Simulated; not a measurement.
MnGe:

```xyz
8
Lattice="4.7250 0.0000 0.0000 0.0000 4.7250 0.0000 0.0000 0.0000 4.7250" Properties=species:S:1:pos:R:3 pbc="T T T"
Ge    0.7448    0.7448    0.7448
Ge    3.1073    1.6177    3.9802
Ge    3.9802    3.1073    1.6177
Ge    1.6177    3.9802    3.1073
Mn    4.0771    4.0771    4.0771
Mn    1.7146    3.0104    0.6479
Mn    0.6479    1.7146    3.0104
Mn    3.0104    0.6479    1.7146
```

The cell is a database's computed one.

- Program: an electronic-structure code
- Task: relaxation of cell and atoms
- Functional: PBEsol
- Potentials or basis: built-in PAW
- Cutoff: 420 eV (not typed: the program's choice for these potentials)
- k mesh: 6 × 6 × 6
- Occupations: fermi-dirac, width 0.05 eV
- Spin: collinear spin, ferromagnetic start
- Starting moments: [0.0, 0.0, 0.0, 0.0, 4.0, 4.0, 4.0, 4.0] μB

At the start: volume 13.19 Å³/atom.

Problem. How do energy, volume and symmetry change on relaxing?

Solution. It ends after 4 steps and the volume is 12.81 Å³/atom (-2.9 %); space group P2_13 (No. 198, to 0.05 Å); moment 7.39 μB per cell.

Step by step:
```tsv
step	energy change (eV)	largest force (eV/Å)	volume (Å³)
1	0.0000	0.0712	105.49
2	-0.0410	0.0484	103.02
3	-0.0430	0.0107	102.45
4	-0.0422	0.0106	102.45
```

Final structure:
```xyz
8
Lattice="4.6791 0.0000 0.0000 0.0000 4.6791 0.0000 0.0000 0.0000 4.6791" Properties=species:S:1:pos:R:3 pbc="T T T"
Ge    0.7334    0.7334    0.7334
Ge    3.0730    1.6061    3.9457
Ge    3.9457    3.0730    1.6061
Ge    1.6061    3.9457    3.0730
Mn    4.0357    4.0357    4.0357
Mn    1.6961    2.9830    0.6434
Mn    0.6434    1.6961    2.9830
Mn    2.9830    0.6434    1.6961
```

Caveat: the plane-wave basis is chosen anew once the cell has moved, so the energies of steps on either side of that aren't comparable; the PAW data sets come from PBE, with cores solved anew for the run's functional, which leaves a small shift of forces and pressure.

Run time: the PBEsol cell relaxation behind this (8 atoms in its input) took 69 s (wall time) on 4 threads of Arm Neoverse V1, with a peak memory of 0.68 GiB. The command was `dft run input.yaml --threads 4 --pin off --max-ram 11264MiB --backend cpu --events-out ev --progress --plain --runs-dir out`. The host was shared, so the time is rough. The program was a development build.
